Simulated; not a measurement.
# FeO2 (R-3m): a series of runs, part 2 of 2

## Step 4: Single point, PBEsol, collinear spin, ferromagnetic start

The input, input.yaml:

```yaml
crystal:
  lattice:
    - [1.4958539147, 0.8636316603, 4.9211385085]
    - [-1.4958539147, 0.8636316603, 4.9211385085]
    - [0.0, -1.7272633207, 4.9211385085]
  atoms:
    - { symbol: Fe, position: [0.5, 0.5, 0.5], spin: 6.0 }
    - { symbol: O, position: [0.232084, 0.232084, 0.232084] }
    - { symbol: O, position: [0.767916, 0.767916, 0.767916] }
hamiltonian:
  xc: pbesol
  pseudopotentials: { kind: paw }
magnetization:
  spin_polarized: true
  initial_magnetization: 6.0
  spin_locking: { lock_magnetization: hard }
kpoints:
  mp_grid: { grid: [9, 9, 9] }
scf:
  occupations: { method: fermi_dirac, width: 0.05 }
  lower_state_search: "off"
output:
  forces: true
  stress: true
  eigenvalues: true
```

On the command line:

```
$ dft run input.yaml --threads 2 --pin off --max-ram 5632MiB --backend cpu --events-out ev --progress --plain --runs-dir out
```

Run time: 11 s. Hardware: 2 threads of Intel Xeon at 2.50GHz (Skylake/Cascade Lake), shared host; peak memory 0.41 GiB.

It converged, with:

| Item | Value |
| --- | --- |
| Free energy | -5566.2814 eV |
| Pressure | 10.1 GPa |
| Largest force | 0.437 eV/Å |
| Net moment | 6.00 μB per cell |
| Absolute moment | 6.01 μB per cell |
| Site moments | Fe +3.76; O +0.84 μB |

Forces on the atoms (eV/Å):
```
Fe   0.000  0.000  0.000
O    0.000  0.000  0.437
O    0.000  0.000 -0.437
```

Stress tensor (GPa, compression positive):
```
13.65  0.00  0.00
 0.00 13.65  0.00
 0.00  0.00  3.12
```

Caveat: the pressure holds a Pulay correction of +0.7 GPa for the finite cutoff; the total moment is fixed, so each spin has its own Fermi level; a cell with one magnetic atom can't hold antiferromagnetic order, which such compounds often take; the PAW data sets come from PBE, with cores solved anew for the run's functional, which leaves a small shift of forces and pressure; the thresholds are loose for stress.

## Step 5: Single point, PBEsol

The input, input.yaml:

```yaml
crystal:
  lattice:
    - [1.4958539147, 0.8636316603, 4.9211385085]
    - [-1.4958539147, 0.8636316603, 4.9211385085]
    - [0.0, -1.7272633207, 4.9211385085]
  atoms:
    - { symbol: Fe, position: [0.5, 0.5, 0.5] }
    - { symbol: O, position: [0.232084, 0.232084, 0.232084] }
    - { symbol: O, position: [0.767916, 0.767916, 0.767916] }
hamiltonian:
  xc: pbesol
  pseudopotentials: { kind: paw }
kpoints:
  mp_grid: { grid: [10, 10, 10] }
scf:
  occupations: { method: fermi_dirac, width: 0.05 }
output:
  forces: true
  stress: true
  eigenvalues: true
```

On the command line:

```
$ dft run input.yaml --threads 2 --pin off --max-ram 5632MiB --backend cpu --events-out ev --progress --plain --runs-dir out
```

Wall time 4.8 s (2 threads of Intel Xeon at 2.50GHz (Skylake/Cascade Lake), shared host); peak memory 0.38 GiB.

Results (log left out):

```yaml
Free_energy: -5568.0002 eV
Pressure: -28.4 GPa
Largest_force: 2.117 eV/Å
Band_gap_on_the_k_mesh: none (metal or under the smearing width)
```

Forces in eV/Å, atoms in the order of the input:
```
Fe   0.000  0.000  0.000
O    0.000  0.000 -2.117
O    0.000  0.000  2.117
```

Stress tensor (GPa, compression positive):
```
-33.83   0.00   0.00
  0.00 -33.83   0.00
  0.00   0.00 -17.44
```

Levels at points of the mesh, in eV from the Fermi level:
| k point | band 11 | band 12 | band 13 | band 14 | band 15 | band 16 | band 17 | band 18 |
| --- | --- | --- | --- | --- | --- | --- | --- | --- |
| (0.00, 0.00, 0.00) | -1.33 | -1.07 | -0.87 | -0.87 | 0.49 | 2.60 | 2.60 | 6.26 |
| (0.00, 0.00, -0.50) | -2.68 | -1.93 | -0.53 | -0.44 | -0.07 | 1.85 | 2.45 | 11.43 |
| (0.00, -0.50, -0.50) | -2.74 | -1.75 | -0.59 | -0.44 | -0.10 | 1.97 | 2.49 | 10.60 |
| (-0.50, -0.50, -0.50) | -1.36 | -1.36 | -0.87 | -0.87 | 0.55 | 2.61 | 2.61 | 8.16 |

Caveat: the pressure on the cell as given is tens of GPa; the pressure holds a Pulay correction of +0.7 GPa for the finite cutoff; the run has no spin polarisation; semilocal functionals often make such compounds metallic where correlation or magnetic order opens a gap, which also shifts bond lengths; the PAW data sets come from PBE, with cores solved anew for the run's functional, which leaves a small shift of forces and pressure; forces of over 1 eV/Å show positions far from the minimum, so gaps and moduli don't describe the material at rest.

## Step 6: Single point, PBEsol, collinear spin, ferromagnetic start

input.yaml: that of step 5 with these lines changed.

```diff
@@ -6,3 +6,3 @@
   atoms:
-    - { symbol: Fe, position: [0.5, 0.5, 0.5] }
+    - { symbol: Fe, position: [0.5, 0.5, 0.5], spin: 3.0 }
     - { symbol: O, position: [0.232084, 0.232084, 0.232084] }
@@ -12,2 +12,4 @@
   pseudopotentials: { kind: paw }
+magnetization:
+  spin_polarized: true
 kpoints:
```

Potentials or basis: built-in PAW.

On the command line:

```
$ dft run input.yaml --threads 2 --pin off --max-ram 5632MiB --backend cpu --events-out ev --progress --plain --runs-dir out
```

Run time: 15 s. Hardware: 2 threads of Intel Xeon at 2.50GHz (Skylake/Cascade Lake), shared host; peak memory 0.45 GiB.

The run converged. Its results:

- Free energy: -5568.4540 eV
- Pressure: -24.6 GPa
- Largest force: 1.637 eV/Å
- Band gap on the k mesh: none (metal or under the smearing width)
- Net moment: 2.00 μB per cell
- Absolute moment: 2.06 μB per cell
- Site moments: Fe +1.77; O +0.03 μB

Forces on the atoms (eV/Å):
```
Fe   0.000  0.000  0.000
O    0.000  0.000 -1.637
O    0.000  0.000  1.637
```

Stress tensor (GPa, compression positive):
```
-30.16   0.00   0.00
  0.00 -30.16   0.00
  0.00   0.00 -13.50
```

Levels at points of the mesh, in eV from the Fermi level:
Spin up:
| k point | band 12 | band 13 | band 14 | band 15 | band 16 | band 17 | band 18 | band 19 |
| --- | --- | --- | --- | --- | --- | --- | --- | --- |
| (0.00, 0.00, 0.00) | -1.74 | -1.74 | -1.48 | -0.89 | 1.57 | 1.57 | 5.71 | 9.16 |
| (0.00, 0.00, -0.50) | -2.35 | -2.33 | -2.12 | -1.59 | 0.76 | 1.47 | 10.91 | 11.25 |
| (0.00, -0.50, -0.50) | -2.33 | -2.16 | -2.14 | -1.65 | 0.92 | 1.51 | 10.04 | 11.02 |
| (-0.50, -0.50, -0.50) | -2.34 | -1.77 | -1.77 | -0.76 | 1.59 | 1.59 | 7.51 | 7.86 |
Spin down:
```
              k point  band 10  band 11  band 12  band 13  band 14  band 15  band 16  band 17
   (0.00, 0.00, 0.00)    -1.71    -1.71    -1.36    -0.50    -0.50     0.86     2.51     2.51
  (0.00, 0.00, -0.50)    -3.38    -3.07    -2.22    -0.15    -0.06     0.26     1.82     2.39
 (0.00, -0.50, -0.50)    -3.12    -3.07    -2.04    -0.22    -0.05     0.25     1.92     2.43
(-0.50, -0.50, -0.50)    -2.23    -1.74    -1.74    -0.49    -0.49     0.89     2.53     2.53
```

Caveat: the pressure holds a Pulay correction of +0.7 GPa for the finite cutoff; a cell with one magnetic atom can't hold antiferromagnetic order, which such compounds often take; semilocal functionals often make such compounds metallic where correlation or magnetic order opens a gap, which also shifts bond lengths; the PAW data sets come from PBE, with cores solved anew for the run's functional, which leaves a small shift of forces and pressure; forces of over 1 eV/Å show positions far from the minimum, so gaps and moduli don't describe the material at rest. With open d or f shells a metallic result of PBEsol can be an artefact of self-interaction; +U or a hybrid may open a gap.

## Step 7: The runs side by side

```csv
spin,fixed moment (μB),k mesh,gap on the mesh (eV),pressure (GPa),moment (μB),largest force (eV/Å)
"collinear, ferromagnetic start",3.8,9 × 9 × 9,-,-12.7,3.80,0.98
"collinear, ferromagnetic start",4.5,9 × 9 × 9,-,-7.0,4.50,0.61
"collinear, ferromagnetic start",6.0,9 × 9 × 9,-,10.1,6.00,0.44
off,-,10 × 10 × 10,none,-28.4,-,2.12
"collinear, ferromagnetic start",-,10 × 10 × 10,none,-24.6,2.00,1.64
```

Alike in all rows: task single point; level PBEsol; potentials or basis built-in PAW; cell as given; cutoff (eV) 420; smearing fermi-dirac 0.05 eV.

Caveats: the PAW data sets come from PBE, with cores solved anew for the run's functional, which leaves a small shift of forces and pressure; a cell with one magnetic atom can't hold antiferromagnetic order, which such compounds often take (some runs); the total moment is fixed, so each spin has its own Fermi level (some runs); the thresholds are loose for stress (some runs); semilocal functionals often make such compounds metallic where correlation or magnetic order opens a gap, which also shifts bond lengths (some runs); forces of over 1 eV/Å show positions far from the minimum, so gaps and moduli don't describe the material at rest (some runs); the pressure on the cell as given is tens of GPa (some runs).

Total energies depend on the potentials used, so only differences within one code and one set of settings carry meaning.
